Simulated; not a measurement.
# EuS: the effect of functional

The system is EuS.

```
Eu S
1.0
     0.00000    2.99823    2.99823
     2.99823    0.00000    2.99823
     2.99823    2.99823    0.00000
Eu S
1 1
Direct
  0.00000 0.00000 0.00000
  0.50000 0.50000 0.50000
```

The cell isn't the ideal one: volume scaled by 1.02.

Alike in all runs:

| Item | Value |
| --- | --- |
| Program | unnamed code |
| Task | single point |
| Potentials or basis | all-electron LAPW, scalar-relativistic |
| Cutoff | 204 eV (chosen from the basis error) |
| Basis error allowed | 0.001 eV/atom |
| k mesh | 8 × 8 × 8 |
| Occupations | fermi-dirac, width 0.05 eV |
| Spin | collinear spin, ferromagnetic start |
| Starting moments | [7.0, 0.0] μB |

Q: One run gave: pressure -6.0 GPa; moment 6.98 μB. Which functional did it use?
A. PBEsol
B. r2SCAN
C. LDA

A: A.

| functional | pressure (GPa) | moment (μB) |
| --- | --- | --- |
| LDA | -7.9 | 6.97 |
| PBEsol | -6.0 | 6.98 |
| r2SCAN | -2.9 | 7.00 |

Caveats: an open f shell can end in a state above the lowest; a cell with one magnetic atom can't hold antiferromagnetic order, which such compounds often take.

Runs at the PBE level aren't shown here.

Wall-clock times with 2 atoms in the input: LDA single point, 8.9 s; PBEsol single point, 9.3 s; r2SCAN single point, 20 s. They ran on 2 threads of Intel Xeon Platinum 8488C (Sapphire Rapids). This isn't a like-for-like benchmark. The hosts were shared with other jobs. The program was a development build.
